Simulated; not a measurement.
Here is a calculation.

File input.yaml:

```yaml
crystal:
  lattice:
    - [3.5098476785, 0.0, 0.0]
    - [-1.7549238393, 3.039617253, 0.0]
    - [0.0, 0.0, 6.59959885]
  atoms:
    - { symbol: Ta, position: [0.0, 0.0, 0.0] }
    - { symbol: Se, position: [0.3333333333, 0.6666666667, 0.24660727] }
    - { symbol: Se, position: [0.6666666667, 0.3333333333, 0.75339273] }
hamiltonian:
  xc: pbe
  pseudopotentials: { kind: paw }
kpoints:
  mp_grid: { grid: [9, 9, 4] }
scf:
  occupations: { method: gaussian, width: 0.015 }
output:
  forces: true
  stress: true
  eigenvalues: true
```

Potentials or basis: built-in PAW.

Command:

```sh
$ dft run input.yaml --threads 2 --pin off --max-ram 5632MiB --backend cpu --events-out ev --progress --plain --runs-dir out
```

Q: Predict the pressure.

A: 1.2 GPa.

Q: Estimate the band gap on the k mesh.

A: None (metal or under the smearing width).

Q: What does it give for the largest force?

A: 0.310 eV/Å.

Forces on the atoms (eV/Å):
```
Ta   0.000  0.000  0.000
Se   0.000  0.000  0.310
Se   0.000  0.000 -0.310
```

Caveat: this functional lacks dispersion, which binds the layers, so the pressure and a relaxed spacing across them are unreliable. The run has no spin-orbit coupling, so splittings on Ta are missing.

The PBE single point behind this (3 atoms in its input) took 1.7 s (wall time) on 2 threads of Intel Xeon Platinum 8375C (Ice Lake), with a peak memory of 0.45 GiB. The host was shared with other jobs. The program was a development build.
